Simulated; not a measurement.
**In2SbAs: the effect of functional**

Crystal: In2SbAs.

```xyz
4
Lattice="2.2698 1.3105 7.4014 -2.2698 1.3105 7.4014 0.0000 -2.6210 7.4014" Properties=species:S:1:pos:R:3 pbc="T T T"
Sb    0.0000    0.0000   13.8707
In    0.0000    0.0000   10.9940
In    0.0000    0.0000    0.1090
As    0.0000    0.0000    2.7814
```

The cell comes from a database or a generator and needn't be the stable form of this composition.

Alike in all runs:

```yaml
Program: an electronic-structure code
Task: projected density of states
Potentials_or_basis: built-in PAW
k_mesh: 4 × 4 × 4
Occupations: fermi-dirac, width 0.05 eV
Spin: no spin polarisation
```

Question: One run gave: pressure -1.8 GPa; largest force 0.04 eV/Å. Which functional did it use?
A. HSE06
B. r2SCAN
C. LDA
D. PBE0
E. PBEsol

Answer: D.

```tsv
functional	cutoff	pressure (GPa)	largest force (eV/Å)
LDA	420 eV (not typed: the program's choice for these potentials)	-3.3	0.03
PBEsol	420 eV (not typed: the program's choice for these potentials)	-2.0	0.03
r2SCAN	500 eV (not typed: the program's choice for these potentials)	-1.5	0.02
HSE06	420 eV (not typed: the program's choice for these potentials)	-1.6	0.03
PBE0	420 eV (not typed: the program's choice for these potentials)	-1.8	0.04
```

Caveats: all runs use coarse meshes; the PAW data sets come from PBE, with cores solved anew for the run's functional, which leaves a small shift of forces and pressure; the density of states is complete only up to the lowest level of the last band computed; the thresholds are loose for stress (some runs).

Cost: 5 timed runs behind this (inputs of 4 atoms) needed 9.8 s to 3.8 min of wall time each (median 18 s), on 2 threads of Arm Neoverse V2. Launch command: `dft run input.yaml --threads 2 --pin off --max-ram 5632MiB --backend cpu --events-out ev --progress --plain --runs-dir out`. The hosts were shared, and the program was a development build.
